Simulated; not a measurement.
The system is TiSb2.

```
Sb Ti
1.0
    -3.33000    3.33000    2.90900
     3.33000   -3.33000    2.90900
     3.33000    3.33000   -2.90900
Sb Ti
4 2
Cartesian
  1.0094 2.3206 2.9090
  2.3206 -1.0094 2.9090
  2.3206 1.0094 0.0000
  1.0094 4.3394 0.0000
  0.0000 0.0000 4.3635
  0.0000 0.0000 1.4545
```

```yaml
Program: an electronic-structure code
Task: relaxation of cell and atoms
Functional: PBEsol
Potentials_or_basis: built-in PAW
Cutoff: "420 eV (not typed: the program's choice for these potentials)"
k_mesh: 6 × 6 × 6
Occupations: fermi-dirac, width 0.05 eV
Spin: no spin polarisation
```

At the start: volume 21.51 Å³/atom.

Task: How do energy, volume and symmetry change on relaxing?

Result: It ends after 5 steps and the volume is 20.96 Å³/atom (-2.5 %); space group I4/mcm (No. 140, to 0.05 Å).

The path:
```
step  energy change (eV)  largest force (eV/Å)  volume (Å³)
   1              0.0000                0.1634       129.03
   2             -0.0347                0.0140       126.20
   3             -0.0361                0.0148       125.61
   4             -0.0361                0.0108       125.75
   5             -0.0353                0.0108       125.75
```

Final structure:
```
Sb Ti
1.0
    -3.32353    3.32353    2.84601
     3.32353   -3.32353    2.84601
     3.32353    3.32353   -2.84601
Sb Ti
4 2
Direct
  0.84702 0.65298 0.50000
  0.34702 0.84702 0.19405
  0.15298 0.34702 0.50000
  0.65298 0.15298 0.80595
  0.75000 0.75000 0.00000
  0.25000 0.25000 0.00000
```

Caveat: the plane-wave basis is chosen anew once the cell has moved, so the energies of steps on either side of that aren't comparable; the PAW data sets come from PBE, with cores solved anew for the run's functional, which leaves a small shift of forces and pressure.

A run of the PBEsol cell relaxation behind this (6 atoms in its input) took 50 s of wall time on one thread of Intel Xeon at 2.3 GHz, with a peak memory of 0.54 GiB. Launch command: `dft run input.yaml --threads 1 --pin off --max-ram 3584MiB --backend cpu --events-out ev --progress --plain --runs-dir out`. The host was shared with other jobs. The program was a development build.
